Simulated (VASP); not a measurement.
The system is TePtSe.

```
Pt Te Se
1.0
     3.90767    0.00000    0.00000
    -1.95383    3.38414    0.00000
     0.00000    0.00000    5.34241
Pt Te Se
1 1 1
Direct
  0.33333 0.66667 0.99249
  0.00000 0.00000 0.25261
  0.66667 0.33333 0.75490
```

The cell comes from a database or a generator and needn't be the stable form of this composition.

* Program: VASP 6.6.1
* Task: relaxation of cell and atoms
* Functional: AM05
* Potentials or basis: VASP PAW PBE potentials, release 64 (Pt, Te, Se)
* Cutoff: 600 eV
* k mesh: 8 × 8 × 5
* Occupations: fermi-dirac, width 0.05 eV
* Spin: no spin polarisation

At the start: pressure -2.5 GPa; volume 23.55 Å³/atom.

Problem. Where does the relaxation end?

Solution. Over 14 steps the energy falls by 12.6 meV/atom and the volume is 21.98 Å³/atom (-6.7 %); space group P3m1 (No. 156, to 0.05 Å).

Step by step:
| step | energy change (eV) | largest force (eV/Å) | pressure (GPa) | volume (Å³) |
| --- | --- | --- | --- | --- |
| 1 | 0.0000 | 0.2250 | -2.53 | 70.65 |
| 2 | 0.0143 | 0.6531 | 4.07 | 66.92 |
| 3 | -0.0138 | 0.1645 | 0.00 | 69.07 |
| 4 | -0.0180 | 0.1273 | -0.06 | 68.81 |
| 5 | -0.0232 | 0.2918 | -0.17 | 68.06 |
| 6 | -0.0261 | 0.2691 | -0.20 | 67.80 |
| 7 | -0.0326 | 0.2048 | -0.15 | 67.01 |
| 8 | -0.0319 | 0.1357 | 0.15 | 65.39 |
| 9 | -0.0347 | 0.1502 | 0.02 | 66.26 |
| 10 | -0.0367 | 0.0690 | -0.16 | 66.23 |
| 11 | -0.0375 | 0.0265 | -0.36 | 66.19 |
| 12 | -0.0373 | 0.0515 | 0.51 | 65.66 |
| 13 | -0.0378 | 0.0271 | 0.00 | 65.96 |
| 14 | -0.0379 | 0.0045 | -0.01 | 65.94 |

Final structure:
```yaml
crystal:
  lattice:
    - [3.90692, 0.00000, 0.00000]
    - [-1.95346, 3.38349, 0.00000]
    - [0.00000, 0.00000, 4.98845]
  atoms:
    - { symbol: Pt, position: [0.33333, 0.66667, 0.99080] }
    - { symbol: Te, position: [0.00000, 0.00000, 0.26612] }
    - { symbol: Se, position: [0.66667, 0.33333, 0.74308] }
```

Caveat: the PAW data sets were made with another functional, which shifts forces and pressure a little.

The AM05 cell relaxation behind this (3 atoms in its input) needed 3.8 min (wall time) on one MPI rank of Intel Xeon 6975P-C (Granite Rapids). The command was `mpirun -np 1 vasp_std > vasp.out`. The host was shared with other jobs.
